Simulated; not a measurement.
Input for the program (plane-wave DFT, PAW):

```yaml
crystal:
  lattice:
    - [5.3700015509, 0.0, 0.0]
    - [-2.6850007755, 4.6505577615, 0.0]
    - [0.0, 0.0, 6.79]
  atoms:
    - { symbol: "Y", position: [0.3333333333, 0.6666666667, 0.75] }
    - { symbol: "Y", position: [0.6666666667, 0.3333333333, 0.25] }
    - { symbol: "Y", position: [0.0, 0.0, 0.0] }
    - { symbol: "Y", position: [0.0, 0.0, 0.5] }
    - { symbol: In, position: [0.3333333333, 0.6666666667, 0.25] }
    - { symbol: In, position: [0.6666666667, 0.3333333333, 0.75] }
basis:
  ecutwfc: 420
kpoints:
  mp_grid: { grid: [12, 12, 6] }
hamiltonian:
  xc: pbe
scf:
  occupations: { method: gaussian, width: 0.1 }
output:
  forces: true
  stress: true
  eigenvalues: true
relax:
  adjacent_minimum: "off"
  f_tol: 0.005
  max_steps: 80
  cell: { stress_tol: 0.05 }
```

Run as
```bash
dft run input.yaml --threads 1 --pin off --max-ram 2560MiB --backend cpu --events-out ev --progress --plain --runs-dir out
```

These are results of an electronic-structure code, DFT PBE, scalar-relativistic, plane waves, PAW, not measurements.

From the run's log, abridged:

```
Pseudopotentials: kind: paw
Pseudopotential: Y, paw, valence charge 11, recommended cutoff 420 eV (normal)
Pseudopotential: In, paw, valence charge 13, recommended cutoff 420 eV (normal)
Functional definition: PBE
Crystal: 6 atoms, lattice volume = 169.570 Å³
Basis set: ecut = 420 eV, 3317 PW (Γ), exchange–correlation on 72×72×96 points (8 copies of the dense FFT grid, shifted against one another)
Bands: 42, of which v1, the nominal top of the filled ones, is band 35 counted from 1 (34 counted from 0)
Symmetry: 24 space group operations
Space group: P63/mmc (ITA 194), of the structure as read, at distance tolerance 5.5e-5 Å
k-points: 76 of 864
Initial density: superposition of atomic densities (neutral atoms: chi_scale 0, normalization atom), corrected by the library's trained network
Initial wavefunctions: pseudopotential atomic-orbital guess
Functional: x = pbe(κ = 0.804, μ = 0.21951497), c = pbe(β = 0.06672455)
SCF iter   1: F=—  HF=-26592.769573 eV  |F-HF|=—  |Δ(HF+E_count)|=         —  Δρ=1.97e-3  dr2=1.16e-2  ethr=1.77e-3  ⟨swp⟩=6.6  Hψ=11900  notcnv=0
SCF iter   2: F=—  HF=-26592.770129 eV  |F-HF|=—  |Δ(HF+E_count)|=   5.56e-4  Δρ=1.10e-3  dr2=3.04e-3  ethr=1.65e-5  ⟨swp⟩=2.4  Hψ=5499  notcnv=0
SCF iter   3: F=—  HF=-26592.770228 eV  |F-HF|=—  |Δ(HF+E_count)|=   9.92e-5  Δρ=2.54e-4  dr2=9.58e-5  ethr=4.34e-6  ⟨swp⟩=2.0  Hψ=3830  notcnv=0
SCF iter   4: F=—  HF=-26592.770249 eV  |F-HF|=—  |Δ(HF+E_count)|=   2.12e-5  Δρ=7.61e-5  dr2=1.04e-5  ethr=1.37e-7  ⟨swp⟩=2.5  Hψ=5401  notcnv=0
SCF iter   5: F=—  HF=-26592.770250 eV  |F-HF|=—  |Δ(HF+E_count)|=   1.55e-6  Δρ=1.70e-5  dr2=4.73e-7  ethr=1.48e-8  ⟨swp⟩=2.0  Hψ=4521  notcnv=0
SCF iter   6: F=-26592.770250 eV  HF=-26592.770250 eV  |F-HF|=1.80e-9  |Δ(HF+E_count)|=   4.93e-8  Δρ=3.37e-6  dr2=1.97e-8  ethr=1.43e-10  ⟨swp⟩=7.7  Hψ=12616  notcnv=0
SCF 1 converged in 6 iterations: F = -26592.770250 eV  dr2 = 1.97e-8
relax step   1: F+E_penalty+E_count = -26592.77025046 eV  Δ(F+E_penalty+E_count) = +0.000e0 eV  max|allowed force component| = 4.626e-17 eV/Å  Δτ_max = 0.0000 Å  P = +0.608 GPa  Ω = 169.570 Å³  (6 SCF iters, dr2 threshold 1.00e-7 eV, accepted)
Crystal: 6 atoms, lattice volume = 172.214 Å³
Basis set: ecut = 420 eV, 3413 PW (Γ), exchange–correlation on 72×72×96 points (8 copies of the dense FFT grid, shifted against one another)
Initial density: handed on by an earlier stage of this run
Initial wavefunctions: those handed on with the density
SCF iter   1: F=—  HF=-26592.776046 eV  |F-HF|=—  |Δ(HF+E_count)|=         —  Δρ=7.78e-4  dr2=1.91e-3  ethr=2.60e-6  ⟨swp⟩=2.2  Hψ=17934  notcnv=0
SCF iter   2: F=—  HF=-26592.775661 eV  |F-HF|=—  |Δ(HF+E_count)|=   3.85e-4  Δρ=4.60e-4  dr2=6.44e-4  ethr=2.60e-6  ⟨swp⟩=2.2  Hψ=4007  notcnv=0
SCF iter   3: F=—  HF=-26592.775494 eV  |F-HF|=—  |Δ(HF+E_count)|=   1.67e-4  Δρ=1.05e-4  dr2=3.03e-5  ethr=9.20e-7  ⟨swp⟩=2.0  Hψ=3894  notcnv=0
SCF iter   4: F=—  HF=-26592.775481 eV  |F-HF|=—  |Δ(HF+E_count)|=   1.31e-5  Δρ=2.70e-5  dr2=2.05e-6  ethr=4.33e-8  ⟨swp⟩=2.0  Hψ=4651  notcnv=0
SCF iter   5: F=-26592.775481 eV  HF=-26592.775481 eV  |F-HF|=2.05e-8  |Δ(HF+E_count)|=   2.24e-7  Δρ=4.05e-6  dr2=4.65e-8  ethr=8.57e-10  ⟨swp⟩=6.7  Hψ=12099  notcnv=0
SCF 2 converged in 5 iterations: F = -26592.775481 eV  dr2 = 4.65e-8
relax step   2: F+E_penalty+E_count = -26592.77548088 eV  Δ(F+E_penalty+E_count) = -5.230e-3 eV  max|allowed force component| = 6.014e-17 eV/Å  Δτ_max = 0.0000 Å  P = -0.299 GPa  Ω = 172.214 Å³  energy of the carried Pulay correction = -2.405e-4 eV  (5 SCF iters, dr2 threshold 6.00e-7 eV, accepted)
Crystal: 6 atoms, lattice volume = 171.325 Å³
Basis set: ecut = 420 eV, 3365 PW (Γ), exchange–correlation on 72×72×96 points (8 copies of the dense FFT grid, shifted against one another)
SCF iter   1: F=—  HF=-26592.776546 eV  |F-HF|=—  |Δ(HF+E_count)|=         —  Δρ=2.02e-4  dr2=1.60e-4  ethr=1.98e-7  ⟨swp⟩=3.2  Hψ=17700  notcnv=0
SCF iter   2: F=—  HF=-26592.776501 eV  |F-HF|=—  |Δ(HF+E_count)|=   4.54e-5  Δρ=1.12e-4  dr2=4.66e-5  ethr=1.98e-7  ⟨swp⟩=2.0  Hψ=3809  notcnv=0
SCF iter   3: F=—  HF=-26592.776487 eV  |F-HF|=—  |Δ(HF+E_count)|=   1.38e-5  Δρ=2.78e-5  dr2=2.12e-6  ethr=6.66e-8  ⟨swp⟩=2.0  Hψ=3870  notcnv=0
SCF iter   4: F=-26592.776487 eV  HF=-26592.776487 eV  |F-HF|=1.83e-8  |Δ(HF+E_count)|=   3.92e-7  Δρ=7.27e-6  dr2=1.17e-7  ethr=4.09e-10  ⟨swp⟩=7.2  Hψ=13154  notcnv=0
SCF 3 converged in 4 iterations: F = -26592.776487 eV  dr2 = 1.17e-7
relax step   3: F+E_penalty+E_count = -26592.77648660 eV  Δ(F+E_penalty+E_count) = -1.006e-3 eV  max|allowed force component| = 5.474e-17 eV/Å  Δτ_max = 0.0000 Å  P = -0.017 GPa  Ω = 171.325 Å³  energy of the carried Pulay correction = -1.605e-4 eV  (4 SCF iters, dr2 threshold 2.86e-7 eV, accepted)
Basis set: ecut = 420 eV, 3365 PW (Γ), exchange–correlation on 80×80×96 points (8 copies of the dense FFT grid, shifted against one another)
Initial wavefunctions: pseudopotential atomic-orbital guess (no wavefunctions were taken with the density)
SCF iter   1: F=—  HF=-26592.776435 eV  |F-HF|=—  |Δ(HF+E_count)|=         —  Δρ=1.59e-5  dr2=1.55e-7  ethr=1.19e-7  ⟨swp⟩=3.4  Hψ=20052  notcnv=0
SCF iter   2: F=—  HF=-26592.776646 eV  |F-HF|=—  |Δ(HF+E_count)|=   2.11e-4  Δρ=8.73e-6  dr2=6.65e-8  ethr=2.21e-10  ⟨swp⟩=2.1  Hψ=5414  notcnv=0
SCF iter   3: F=—  HF=-26592.776646 eV  |F-HF|=—  |Δ(HF+E_count)|=   1.65e-7  Δρ=1.25e-6  dr2=3.38e-9  ethr=9.51e-11  ⟨swp⟩=2.0  Hψ=3878  notcnv=0
SCF iter   4: F=—  HF=-26592.776646 eV  |F-HF|=—  |Δ(HF+E_count)|=  1.64e-10  Δρ=4.22e-7  dr2=1.77e-10  ethr=4.83e-12  ⟨swp⟩=2.3  Hψ=4561  notcnv=0
SCF iter   5: F=-26592.776646 eV  HF=-26592.776646 eV  |F-HF|=0.00e0  |Δ(HF+E_count)|=  3.60e-10  Δρ=5.19e-8  dr2=3.46e-12  ethr=1.00e-12  ⟨swp⟩=5.3  Hψ=11743  notcnv=0
SCF 4 converged in 5 iterations: F = -26592.776646 eV  dr2 = 3.46e-12
SCF converged after 5 iterations
Free energy (F): -26592.776646 eV
Harris-Foulkes:  -26592.776646 eV  (|F-HF|=0.00e0)
Internal energy: -26592.733054 eV  (E = F + TS)
E sigma→0 (E₀):  -26592.754850 eV
Entropy (-TS):   -0.043592 eV (-7.265 meV/atom)
Fermi energy:    10.476277 eV
--- Per-component energies (eV) ---
  E_band       = -479.533316
  E_kinetic    = 1706.822637
  E_local      = -4563.522520  (includes V_loc(G=0)·N_el)
  E_nonlocal   = 930.532477
  E_hartree    = 1630.294259
  E_xc         = -1125.338047
  E_vxc        = -996.858823  (∫ρ·V_xc dr)
  E_paw        = -19609.235927  (= ΣΔE_a)
  E_vpaw       = -817.095651  (= ΣTr[D̂ρ^β])
  E_aug_tail   = 0.000064  (compensation charges beyond the density's cutoff)
  E_ewald      = -5562.285996
  E_smearing   = -0.043592  (= −TS)
--- Forces (eV/Å), atoms counted from 1 ---
  atom   1  Y      0.00000000     0.00000000     0.00000000
  atom   2  Y      0.00000000     0.00000000     0.00000000
  atom   3  Y      0.00000000     0.00000000     0.00000000
  atom   4  Y      0.00000000     0.00000000     0.00000000
  atom   5  In     0.00000000     0.00000000     0.00000000
  atom   6  In     0.00000000     0.00000000     0.00000000
--- Stress (GPa, compression-positive) ---
       -0.012160       0.000000       0.000000
        0.000000      -0.012160       0.000000
        0.000000       0.000000      -0.027137
  P = ⅓ Tr σ = -0.0172 GPa (-0.172 kbar)
--- Band table (eV; the first three rows and the last of 76) ---
  k-point 0: bands = ["-32.4542", "-32.4154", "-32.3811", "-32.3746", "-12.6379", "-12.5988", "-12.5988", "-12.4583", "-12.4583", "-12.4298", "-12.4096", "-12.3864", "-12.3864", "-12.2888", "-12.2888", "-12.1180", "-3.4606", "-3.4566", "-3.4476", "-3.4476", "-3.4424", "-3.4424", "-3.4369", "-3.4369", "-3.4070", "-3.4070", "3.5189", "5.5043", "8.0538", "8.5385", "8.5385", "9.6039", "9.7506", "9.7506", "10.1439", "10.1439", "10.4577", "10.4577", "12.2066", "12.6135", "12.6135", "13.0585"]
  k-point 1: bands = ["-32.4515", "-32.4178", "-32.3808", "-32.3753", "-12.6072", "-12.5922", "-12.5922", "-12.4761", "-12.4761", "-12.4263", "-12.4134", "-12.3715", "-12.3715", "-12.2926", "-12.2926", "-12.1524", "-3.4578", "-3.4544", "-3.4473", "-3.4473", "-3.4431", "-3.4431", "-3.4342", "-3.4342", "-3.4087", "-3.4087", "3.6240", "5.3302", "8.1736", "8.5806", "8.5806", "9.5119", "9.5119", "9.7248", "10.3456", "10.3456", "10.4738", "10.4738", "11.7752", "12.2904", "12.7258", "12.7258"]
  k-point 2: bands = ["-32.4441", "-32.4245", "-32.3799", "-32.3768", "-12.5731", "-12.5731", "-12.5269", "-12.5100", "-12.5100", "-12.4249", "-12.4117", "-12.3456", "-12.3456", "-12.3039", "-12.3039", "-12.2439", "-3.4520", "-3.4501", "-3.4466", "-3.4466", "-3.4444", "-3.4444", "-3.4281", "-3.4281", "-3.4135", "-3.4135", "3.9258", "4.8960", "8.5471", "8.7046", "8.7046", "9.1819", "9.1819", "9.7669", "10.5230", "10.5230", "10.5389", "10.5389", "11.0521", "12.1251", "13.0306", "13.0306"]
  k-point 75: bands = ["-32.4162", "-32.4162", "-32.3963", "-32.3963", "-12.6241", "-12.6241", "-12.5404", "-12.5404", "-12.4196", "-12.4196", "-12.4150", "-12.4150", "-12.3018", "-12.3018", "-12.2444", "-12.2444", "-3.4624", "-3.4624", "-3.4622", "-3.4622", "-3.4409", "-3.4409", "-3.4231", "-3.4231", "-3.4165", "-3.4165", "5.3335", "5.3335", "7.7578", "7.7578", "8.3529", "8.3529", "9.6203", "9.6203", "10.9027", "10.9027", "10.9808", "10.9808", "11.5303", "11.5303", "12.1923", "12.1923"]
--- Relaxed structure (3 steps of the walk, 3 accepted, 1 SCFs on fresh bases) ---
  F+E_penalty+E_count = -26592.77664575 eV   max|allowed force component| = 6.476e-17 eV/Å   (the final SCF, on the basis selected at the relaxed cell)
  cell:  # Å, volume = 171.3245 Å³
    - [5.40663184, 0.0, 0.0]
    - [-2.70331592, 4.68228052, 0.0]
    - [0.0, 0.0, 6.76760900]
  atoms:
    - { symbol: Y, position: [0.33333333, 0.66666666, 0.75000000] }
    - { symbol: Y, position: [0.66666666, 0.33333333, 0.25] }
    - { symbol: Y, position: [0.0, 0.0, 0.0] }
    - { symbol: Y, position: [0.0, 0.0, 0.5] }
    - { symbol: In, position: [0.33333333, 0.66666666, 0.25] }
    - { symbol: In, position: [0.66666666, 0.33333333, 0.75000000] }
```

The relaxation met its thresholds.

The run took 81 s on 1 thread of Intel(R) Xeon(R) Platinum 8375C CPU @ 2.90GHz (Ice Lake) (shared host), peak memory 0.73 GiB.